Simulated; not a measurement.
An input for the program (LaS):

run.py

```python
import json

import numpy as np

import dft as az

calculation = (
    az.Crystal.from_extxyz("LaS.xyz")
    .calculation()
    .basis(xc_grid=3)
    .kpoints(8, 8, 8)
    .functional("revpbe")
    .pseudopotentials(kind="nc_fr", accuracy="standard")
    .hubbard(double_counting="fll")
    .hubbard("La", "f", u_eff=6.0)
    .spin("noncollinear", soc=True)
    .scf(extra_bands=12)
    .occupations(method="tetrahedron")
    .optics(energy_range=(0.0, 14.0), broadening_width=0.1, nscf_kmesh=(11, 11, 11))
)
outcome = calculation.run(threads=2, events_out="events.jsonl")

report = outcome.report
for line in open("events.jsonl"):
    event = json.loads(line)
    if event["event"] == "scf_iter":
        d = event["data"]
        print(f"SCF {d['iter']:3d}  HF = {d['harris_foulkes_ev']:.6f} eV  dr2 = {d['dr2_ev']:.2e} eV")
    elif event["event"] in ("relax_step", "md_step"):
        d = event["data"]
        print(f"{event['event']} {d['step']:3d}  E = {d['lagrangian_ev']:.6f} eV")
np.set_printoptions(precision=5, suppress=True, linewidth=110)
print("converged:", report["converged"], "after", report["n_iterations"], "iterations")
print(f"free energy {report['free_energy_ev']:.6f} eV, Fermi level {report['fermi_energy_ev']:.4f} eV")
for key in ("band_edges_ev", "magnetization_mub", "site_moments_mub", "site_moments_nc_mub", "forces_ev_ang",
                "stress_gpa", "kpoints_frac", "eigenvalues_ev"):
    if report.get(key) is not None:
        print(key, np.array(report[key]), sep="\n")
```

File LaS.xyz:

```xyz
2
Lattice="0.0000000000 2.9270000000 2.9270000000 2.9270000000 0.0000000000 2.9270000000 2.9270000000 2.9270000000 0.0000000000" Properties=species:S:1:pos:R:3 pbc="T T T"
La     0.0000000000      0.0000000000      0.0000000000
S      2.9270000000      2.9270000000      2.9270000000
```

Potentials or basis: PseudoDojo standard.

Command:

```bash
$ python run.py
```

**Question.** How does this run end?

**Answer.** The run stopped without a result. It printed:

Output:

```text
Traceback (most recent call last):
  File "run.py", line 21, in <module>
  [frames inside libraries left out]
dft.RefusalError: no pseudopotential record for La at pseudopotentials/La.nc_fr.paw. Nothing was run.
  By this build's list the table `kind: nc_fr`, `accuracy: standard` of `hamiltonian.pseudopotentials` has no La in this build's library.
Fix: take La from another table that serves this run, or name a record of your own for La alone.
  `kind`, and `accuracy` or `source` (`level` with this project's own files alone, `core` of norm-conserving files with no table named), under `hamiltonian.pseudopotentials` apply to every element of the deck. For PBE this build's library has files of La, which may not all serve this run, under
    kind: nc_fr    accuracy: stringent
    kind: paw_fr   source: dft (records made by j only under `magnetization.spin_orbit: true`) (the limits of `source: dft`: that key's Limitations)
  To change La alone, name a record of the deck's `kind` under `hamiltonian.pseudopotentials.paw`, as `La: <path>` (`python -m dft.pseudopotential add <file.upf> <file.paw>` makes one from a UPF file).
  `python` is the interpreter of the environment that holds the engine's wheel, or a checkout's `.venv/bin/python`.
```

The run behind this (2 atoms in its input) lasted 0.48 s of wall time on 2 threads of Arm Neoverse V1. The host was shared with other jobs. The program was a development build.
